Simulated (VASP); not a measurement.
# CdO (Monteponite) (Fm-3m) in VASP: notebook, part 2 of 2

VASP 6.6.1.

**3. Single point, PBE**

File INCAR:

```
  ALGO = Normal
  EDIFF = 1E-7
  ENCUT = 520
  GGA = PE
  ISIF = 2
  ISMEAR = 0
  LASPH = True
  LCHARG = True
  LELF = True
  LREAL = False
  LVHAR = True
  LWAVE = False
  NBANDS = 16
  NELM = 100
  PREC = Accurate
  SIGMA = 0.011
```

File KPOINTS:

```
k-points
0
Gamma
  10 10 10
```

File POSCAR:

```
CdO
1.0
    0.0000000000      2.3495000000      2.3495000000
    2.3495000000      0.0000000000      2.3495000000
    2.3495000000      2.3495000000      0.0000000000
Cd O
1 1
Direct
    0.0000000000      0.0000000000      0.0000000000
    0.5000000000      0.5000000000      0.5000000000
```

Potentials or basis: VASP PAW PBE potentials, release 64 (Cd, O).

On the command line:

```sh
cat potpaw_PBE.64/Cd/POTCAR potpaw_PBE.64/O/POTCAR > POTCAR
mpirun -np 1 vasp_std > vasp.out
```

OUTCAR:

```text
EDIFF = 1E-7
   ENCUT = 520
   GGA = PE
   ISIF = 2
   ISMEAR = 0
   LASPH = True
   LREAL = False
   NELM = 100
   PREC = Accurate

 ion  position               nearest neighbor table
   1  0.000  0.000  0.000-   2 2.35   2 2.35   2 2.35   2 2.35   2 2.35   2 2.35
   2  0.500  0.500  0.500-   1 2.35   1 2.35   1 2.35   1 2.35   1 2.35   1 2.35

  LATTYP: Found a face centered cubic cell.
 ALAT       =     4.6990000000

  Lattice vectors:

 A1 = (   0.0000000000,   2.3495000000,   2.3495000000)
 A2 = (   2.3495000000,   0.0000000000,   2.3495000000)
 A3 = (   2.3495000000,   2.3495000000,   0.0000000000)

Analysis of symmetry for initial positions (statically):
=====================================================================
 Subroutine PRICEL returns:
 Original cell was already a primitive cell.

 Routine SETGRP: Setting up the symmetry group for a
 face centered cubic supercell.

 Subroutine GETGRP returns: Found 48 space group operations
 (whereof 48 operations were pure point group operations)
 out of a pool of 48 trial point group operations.

The static configuration has the point symmetry O_h .

Analysis of symmetry for dynamics (positions and initial velocities):
[... 163 lines left out ...]
 val. band max:        2.0396530600   @ k =   0.5000   0.0000   0.0000
 cond. band min:       2.6427556432   @ k =   0.1000   0.0000   0.0000
 fundamental gap:      0.6031025833
 Fermi energy:         2.0486004505

 k-point     1 :       0.0000    0.0000    0.0000
  band No.  band energies     occupation
      1     -15.3284      2.00000
      2      -4.6659      2.00000
      3      -4.6659      2.00000
      4      -4.6659      2.00000
      5      -4.3595      2.00000
      6      -4.3595      2.00000
[... 433 lines left out ...]
      3      -4.7449      2.00000
      4      -4.3745      2.00000
      5      -4.1999      2.00000
      6      -4.0727      2.00000
[... 8 lines left out ...]
     15      25.7982      0.00000
     16      26.3195      0.00000

 [... further k-points ...]

------------------------ aborting loop because EDIFF is reached ----------------------------------------

  FORCE on cell =-STRESS in cart. coord.  units (eV):
  Direction    XX          YY          ZZ          XY          YZ          ZX
  --------------------------------------------------------------------------------------
  -------------------------------------------------------------------------------------
  Total        1.2297489      1.2297489      1.2297489      0.0000000     -0.0000000      0.0000000
  in kB       75.9575020     75.9575020     75.9575020      0.0000000     -0.0000000      0.0000000
  external PRESSURE =      75.9575020 kB  Pullay stress =       0.0000000 kB

 VOLUME and BASIS-vectors are now :
 -----------------------------------------------------------------------------
  energy-cutoff  :      520.00
  volume of cell :       25.94
      direct lattice vectors                 reciprocal lattice vectors
     0.000000000  2.349500000  2.349500000    -0.212811236  0.212811236  0.212811236
     2.349500000  0.000000000  2.349500000     0.212811236 -0.212811236  0.212811236
     2.349500000  2.349500000  0.000000000     0.212811236  0.212811236 -0.212811236

 POSITION                                       TOTAL-FORCE (eV/Angst)
 -----------------------------------------------------------------------------------
      0.00000      0.00000      0.00000        -0.000000      0.000000     -0.000000
      2.34950      2.34950      2.34950         0.000000     -0.000000      0.000000
 -----------------------------------------------------------------------------------
    total drift:                                0.000000      0.000000      0.000000

  FREE ENERGIE OF THE ION-ELECTRON SYSTEM (eV)
  ---------------------------------------------------
  free  energy   TOTEN  =        -7.6964204994 eV

  energy  without entropy=       -7.6963948807  energy(sigma->0) =       -7.69640769
```

stdout:

```text
POSCAR found type information on POSCAR CdO
 POSCAR found :  2 types and       2 ions
 scaLAPACK will be used
 LDA part: xc-table for (Slater+PW92), standard interpolation
 POSCAR, INCAR and KPOINTS ok, starting setup
 FFT: planning ... GRIDC
 FFT: planning ... GRID_SOFT
 FFT: planning ... GRID
 WAVECAR not read
 entering main loop
```

Results:

| Item | Value |
| --- | --- |
| Free energy | -7.6964 eV |
| Pressure | 7.6 GPa |
| Band gap on the k mesh | none (metal or under the smearing width) |

Caveat: this crystal is a semiconductor, whose small gap the functional closes, so the metal is an error of the method.

**4. Relaxation of cell and atoms, PW91**

File INCAR:

```
  PREC = Accurate
  ENCUT = 600
  EDIFF = 1E-6
  ISMEAR = -1
  SIGMA = 0.05
  LREAL = F
  LASPH = T
  NELM = 80
  ALGO = Normal
  ISIF = 3
  LWAVE = F
  LCHARG = F
  GGA = 91
  IBRION = 2
  NSW = 40
  EDIFFG = -0.01
```

File KPOINTS:

```
regular mesh
0
Gamma
  10 10 10
```

POSCAR is that of step 3.

On the command line:

```sh
cat potpaw_PBE.64/Cd/POTCAR potpaw_PBE.64/O/POTCAR > POTCAR
mpirun -np 1 vasp_std > vasp.out
```

The run converged. Its results:

```yaml
Free_energy: -7.8285 eV
Relaxed_volume: 13.62 Å³/atom
Relaxed_cell: a = 3.377 Å, b = 3.377 Å, c = 3.377 Å, α = 60.00°, β = 60.00°, γ = 60.00°
Space_group_after_relaxing_to_0.05_Å: Fm-3m (No. 225)
Energy_gained_by_relaxing: 13.6 meV/atom
Ionic_steps: 3
Pressure_after_relaxing: 0.0 GPa
Band_gap_on_the_k_mesh: none (metal or under the smearing width)
```

The path:
| step | energy change (eV) | largest force (eV/Å) | pressure (GPa) | volume (Å³) |
| --- | --- | --- | --- | --- |
| 1 | 0.0000 | 0.0000 | 7.06 | 25.94 |
| 2 | -0.0160 | 0.0000 | -3.86 | 28.14 |
| 3 | -0.0272 | 0.0000 | -0.01 | 27.24 |

Final structure:
```cif
data_structure
_symmetry_space_group_name_H-M 'P 1'
_symmetry_Int_Tables_number 1
_cell_length_a 3.3773
_cell_length_b 3.3773
_cell_length_c 3.3773
_cell_angle_alpha 60.000
_cell_angle_beta 60.000
_cell_angle_gamma 60.000
_cell_volume 27.24
loop_
_atom_site_label
_atom_site_type_symbol
_atom_site_fract_x
_atom_site_fract_y
_atom_site_fract_z
_atom_site_occupancy
Cd1 Cd 0.00000 0.00000 0.00000 1
O1 O 0.50000 0.50000 0.50000 1
```

Levels at points of the mesh, in eV from the Fermi level:
| k point | band 7 | band 8 | band 9 | band 10 | band 11 | band 12 |
| --- | --- | --- | --- | --- | --- | --- |
| (0.00, 0.00, 0.00) | -1.33 | -1.33 | -1.33 | -0.67 | 14.78 | 16.54 |
| (0.50, 0.00, 0.00) | -3.86 | -0.17 | -0.17 | 4.27 | 6.80 | 11.52 |
| (0.50, 0.50, 0.00) | -4.15 | -2.24 | -2.24 | 3.51 | 8.18 | 10.91 |

Caveat: the PAW data sets were made with another functional, which shifts forces and pressure a little; this crystal is a semiconductor, whose small gap the functional closes, so the metal is an error of the method. Zero-point motion and thermal expansion aren't in these numbers.

**5. Relaxation of cell and atoms, AM05**

File INCAR:

```
SYSTEM = CdO
PREC = Accurate ; ENCUT = 600
EDIFF = 1E-7 ; ISMEAR = -1
SIGMA = 0.05 ; LREAL = .False.
LASPH = .True. ; NELM = 60
ALGO = Normal ; ISIF = 3
LWAVE = .False. ; LCHARG = .False.
GGA = AM ; IBRION = 2
NSW = 40 ; EDIFFG = -0.01
```

File KPOINTS:

```
regular mesh
0
Gamma
  10 10 10
  0 0 0
```

POSCAR is that of step 4.

On the command line:

```sh
cat potpaw_PBE.64/Cd/POTCAR potpaw_PBE.64/O/POTCAR > POTCAR
mpirun -np 1 vasp_std > vasp.out
```

Results (log left out):

| Quantity | Value |
| --- | --- |
| Free energy | -8.0190 eV |
| Relaxed volume | 13.07 Å³/atom |
| Relaxed cell | a = 3.332 Å, b = 3.332 Å, c = 3.332 Å, α = 60.00°, β = 60.00°, γ = 60.00° |
| Space group after relaxing (to 0.05 Å) | Fm-3m (No. 225) |
| Energy gained by relaxing | 0.4 meV/atom |
| Ionic steps | 3 |
| Pressure after relaxing | 0.0 GPa |
| Band gap on the k mesh | none (metal or under the smearing width) |

Step by step:
| step | energy change (eV) | largest force (eV/Å) | pressure (GPa) | volume (Å³) |
| --- | --- | --- | --- | --- |
| 1 | 0.0000 | 0.0000 | 1.15 | 25.94 |
| 2 | -0.0004 | 0.0000 | -0.75 | 26.29 |
| 3 | -0.0007 | 0.0000 | 0.00 | 26.15 |

Final structure:
```
Cd O
1.0
     0.00000    2.35579    2.35579
     2.35579    0.00000    2.35579
     2.35579    2.35579    0.00000
Cd O
1 1
Direct
  0.00000 0.00000 0.00000
  0.50000 0.50000 0.50000
```

Levels at points of the mesh, in eV from the Fermi level:
```tsv
k point	band 5	band 6	band 7	band 8	band 9	band 10	band 11	band 12	band 13
(0.00, 0.00, 0.00)	-6.54	-6.54	-1.49	-1.49	-1.49	-0.65	14.64	16.70	16.70
(0.50, 0.00, 0.00)	-6.28	-6.28	-3.98	-0.17	-0.17	4.18	7.04	11.64	11.64
(0.50, 0.50, 0.00)	-6.15	-5.83	-4.50	-2.47	-2.47	3.60	8.27	10.90	13.04
```

Caveat: the PAW data sets were made with another functional, which shifts forces and pressure a little; this crystal is a semiconductor, whose small gap the functional closes, so the metal is an error of the method. Zero-point motion and thermal expansion aren't in these numbers.

**6. The runs side by side**

| task | level | cell | cutoff (eV) | smearing | gap on the mesh (eV) | pressure (GPa) | relaxed volume (Å³/atom) |
| --- | --- | --- | --- | --- | --- | --- | --- |
| single point | PBE | as given | 520 | gaussian 0.012 eV | none | 7.6 | - |
| single point | PBE | as given | 520 | gaussian 0.011 eV | none | 7.6 | - |
| relaxation of cell and atoms | PW91 | relaxed | 600 | fermi-dirac 0.05 eV | none | 0.0 | 13.62 |
| relaxation of cell and atoms | AM05 | relaxed | 600 | fermi-dirac 0.05 eV | none | 0.0 | 13.07 |

Alike in all rows: potentials or basis VASP PAW PBE potentials, release 64 (Cd, O); no spin polarisation; k mesh 10 × 10 × 10.

Caveats: this crystal is a semiconductor, whose small gap the functional closes, so the metal is an error of the method; the PAW data sets were made with another functional, which shifts forces and pressure a little (some runs).

Total energies depend on the potentials used, so only differences within one code and one set of settings carry meaning.
